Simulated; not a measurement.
A sound run on MnPd (P4/mmm), U = 7 eV on Mn d and Pd d (DFT, PBEsol+U, all-electron LAPW, scalar-relativistic):

```yaml
crystal:
  lattice:
    - [2.877, 0.0, 0.0]
    - [0.0, 2.877, 0.0]
    - [0.0, 0.0, 3.585]
  atoms:
    - { symbol: Mn, position: [0.0, 0.0, 0.0], spin: 4.0 }
    - { symbol: Pd, position: [0.5, 0.5, 0.5] }
magnetization:
  spin_polarized: true
kpoints:
  mp_grid: { grid: [10, 10, 8] }
scf:
  occupations: { method: fermi_dirac, width: 0.1 }
hamiltonian:
  xc: pbesol
  pseudopotentials: { kind: all_electron, lapw: { basis_error: 0.001 } }
  hubbard:
    sites: [{ species: Mn, l: d, u_eff: 7 }, { species: Pd, l: d, u_eff: 7 }]
output:
  forces: true
  stress: true
  eigenvalues: true
  hubbard: { sites: [{ species: Mn, l: d }, { species: Pd, l: d }] }
  populations: true
```

It converged in 12 iterations. Site moments (μB): Mn1 4.67, Pd2 0.12. Cell moment 4.93 μB. Pressure 15.41 GPa.

A copy of this input with one fault was run (output keys and an iteration cap apart), and the program printed:

```
Error: YAML parse error: error: line 7 column 17: `mn` is not an element symbol (H … Og, case-exact)
 --> <input>:7:17
  |
5 |     - [0.0, 0.0, 3.585]
6 |   atoms:
7 |     - { symbol: mn, position: [0.0, 0.0, 0.0], spin: 4.0 }
  |                 ^ `mn` is not an element symbol (H … Og, case-exact)
8 |     - { symbol: Pd, position: [0.5, 0.5, 0.5] }
9 | magnetization:
  |
```

Q: What kind of fault is it?

A: It is an unknown element:
```diff
-    - { symbol: Mn, position: [0.0, 0.0, 0.0], spin: 4.0 }
+    - { symbol: mn, position: [0.0, 0.0, 0.0], spin: 4.0 }
+  max_iter: 100
```
